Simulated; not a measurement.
input.yaml for Na₂Te

```yaml
crystal:
  lattice:
    - [0.0, 3.657, 3.657]
    - [3.657, 0.0, 3.657]
    - [3.657, 3.657, 0.0]
  atoms:
    - { symbol: Na, position: [0.25, 0.25, 0.25] }
    - { symbol: Na, position: [0.75, 0.75, 0.75] }
    - { symbol: Te, position: [0.0, 0.0, 0.0] }
basis:
  ecutwfc: 420
kpoints:
  mp_grid: { grid: [4, 4, 4] }
hamiltonian:
  xc: lda
scf:
  occupations: { method: tetrahedron }
output:
  forces: true
  stress: true
  eigenvalues: true
```

Command:

```bash
dft run input.yaml --threads 1 --pin off --max-ram 1331MiB --backend cpu --events-out ev --progress --plain --runs-dir out
```

Output, shortened (HF is the Harris–Foulkes energy, dr2 the density residual in eV):

```text
Warning: output.forces, output.stress, relax.cell or npt_langevin: where a Kohn–Sham band that disperses or a degenerate level is filled in part under the method tetrahedron, the forces or the stress that this run publishes need not agree with its energy (scf.occupations.method in the input reference, under Limitations); prefer a smearing scheme for the forces or the stress
band count auto-derived: 22 (N_el = 34.0; filled up to band 17; 21 by the electrons, moments and atoms)
Pseudopotential: Na, paw, valence charge 9, recommended cutoff 420 eV (normal)
Pseudopotential: Te, paw, valence charge 16, recommended cutoff 420 eV (normal)
Crystal: 3 atoms, lattice volume = 97.815 Å³
Basis set: ecut = 420 eV, 1917 PW (Γ)
Bands: 22, of which v1, the nominal top of the filled ones, is band 17 counted from 1 (16 counted from 0)
Symmetry: 48 space group operations
Space group: Fm-3m (ITA 225), of the structure as read, at distance tolerance 4.6e-5 Å
k-points: 8 of 64
PAW frozen core: Na, regenerated for the run's functional, and the local potential with it (the file was generated under x = pbe(κ = 0.804, μ = 0.2195), c = pbe(β = 0.0667))
PAW frozen core: Te, regenerated for the run's functional, and the local potential with it (the file was generated under x = pbe(κ = 0.804, μ = 0.2195), c = pbe(β = 0.0667))
Initial density: superposition of atomic densities, corrected by the library's trained network
SCF iter   1: HF=-9763.156942 eV  Δρ=5.53e-3  dr2=1.32e-2
SCF iter   2: HF=-9763.147066 eV  Δρ=1.55e-3  dr2=1.17e-3
SCF iter   3: HF=-9763.146826 eV  Δρ=4.36e-4  dr2=1.13e-4
SCF iter   4: HF=-9763.146825 eV  Δρ=9.29e-5  dr2=2.24e-5
SCF iter   5: HF=-9763.146813 eV  Δρ=7.77e-6  dr2=5.57e-8
SCF iter   6: F=-9763.146813 eV  HF=-9763.146813 eV  Δρ=2.01e-6  dr2=1.60e-9
SCF 1 converged in 6 iterations: F = -9763.146813 eV  dr2 = 1.60e-9
SCF converged after 6 iterations
Stability not checked: this state was not tested for a lower state beside it, because cold or Methfessel-Paxton smearing, or corrected tetrahedra, fill the levels in a way that the test cannot read (fill_not_monotonic; see scf.lower_state_search)
Free energy (F): -9763.146813 eV
E sigma→0 (E₀):  -9763.146813 eV
Fermi energy:    2.492962 eV
--- Forces (eV/Å), atoms counted from 1 ---
  atom   1  Na     0.00000000    -0.00000000    -0.00000000
  atom   2  Na     0.00000000     0.00000000     0.00000000
  atom   3  Te    -0.00000000     0.00000000     0.00000000
--- Stress (GPa, compression-positive) ---
       -1.582970      -0.000000      -0.000000
       -0.000000      -1.582970       0.000000
       -0.000000       0.000000      -1.582970
  P = ⅓ Tr σ = -1.5830 GPa (-15.830 kbar)
```

These settings were drawn at random to show what each does; none of the numbers is a converged property of the crystal.

Wall-clock times with 3 atoms in the input: LDA single point, 2.3 s; PBE single point, 2.7 s. They ran on one thread (processor not recorded). This isn't a like-for-like benchmark. The program was a development build.
